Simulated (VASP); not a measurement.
BPO4:

```xyz
6
Lattice="-2.1660 2.1660 3.3200 2.1660 -2.1660 3.3200 2.1660 2.1660 -3.3200" Properties=species:S:1:pos:R:3 pbc="T T T"
P     0.0000    0.0000    0.0000
O     3.2057    0.5978   -0.8698
O     1.5682    1.0397    4.1898
O    -1.0397    1.5682    2.4502
O     0.5978    1.1263    0.8698
B     0.0000    2.1660    1.6600
```

```yaml
Program: VASP 6.6.1
Task: relaxation of cell and atoms
Functional: BLYP
Dispersion: D3(BJ)
Potentials_or_basis: VASP PAW PBE potentials, release 64 (P, O, B)
Cutoff: 600 eV
k_mesh: 9 × 9 × 9
Occupations: fermi-dirac, width 0.05 eV
Spin: no spin polarisation
```

At the start: pressure 5.3 GPa; volume 10.38 Å³/atom.

**Question.** How do energy, volume and symmetry change on relaxing?

**Answer.** Over 18 steps the energy falls by 16.4 meV/atom and the volume is 10.50 Å³/atom (+1.1 %); space group I-4 (No. 82, to 0.05 Å).

The path:
```
step  energy change (eV)  largest force (eV/Å)  pressure (GPa)  volume (Å³)
   1              0.0000                1.4559            5.33        62.30
   2              0.1803                2.7272           -2.67        65.47
   3             -0.0871                0.3424            1.68        63.39
   4             -0.0871                0.3253            1.75        63.37
   5             -0.0847                0.3491           -3.13        64.47
   6             -0.0934                0.1269           -0.55        63.87
   7             -0.0960                0.0618           -0.36        63.75
   8             -0.0970                0.0382           -0.13        63.60
   9             -0.0970                0.0336           -0.15        63.61
  10             -0.0973                0.0381           -0.06        63.52
  11             -0.0975                0.0863            0.10        63.34
  12             -0.0976                0.0800            0.10        63.32
  13             -0.0978                0.0609            0.14        63.26
  14             -0.0981                0.0294            0.21        63.13
  15             -0.0980                0.0699            0.37        62.87
  16             -0.0982                0.0338            0.29        63.00
  17             -0.0982                0.0149            0.11        63.01
  18             -0.0983                0.0060            0.00        63.01
```

Final structure:
```
CELL_PARAMETERS angstrom
-2.16715 2.16715 3.35420
2.16715 -2.16715 3.35420
2.16715 2.16715 -3.35420
ATOMIC_POSITIONS crystal
P 0.00000 0.00000 0.00000
O 0.01738 0.61401 0.88540
O 0.86802 0.98262 0.59663
O 0.72861 0.13198 0.11460
O 0.38599 0.27139 0.40337
B 0.75000 0.25000 0.50000
```

Caveat: the PAW data sets were made with another functional, which shifts forces and pressure a little.

Time and hardware: the BLYP+D3(BJ) cell relaxation behind this (6 atoms in its input) took 27 min on one MPI rank of Intel Xeon Platinum 8259CL (Skylake/Cascade Lake). Launch command: `mpirun -np 1 vasp_std > vasp.out`. The host was shared with other jobs, which can slow a run.
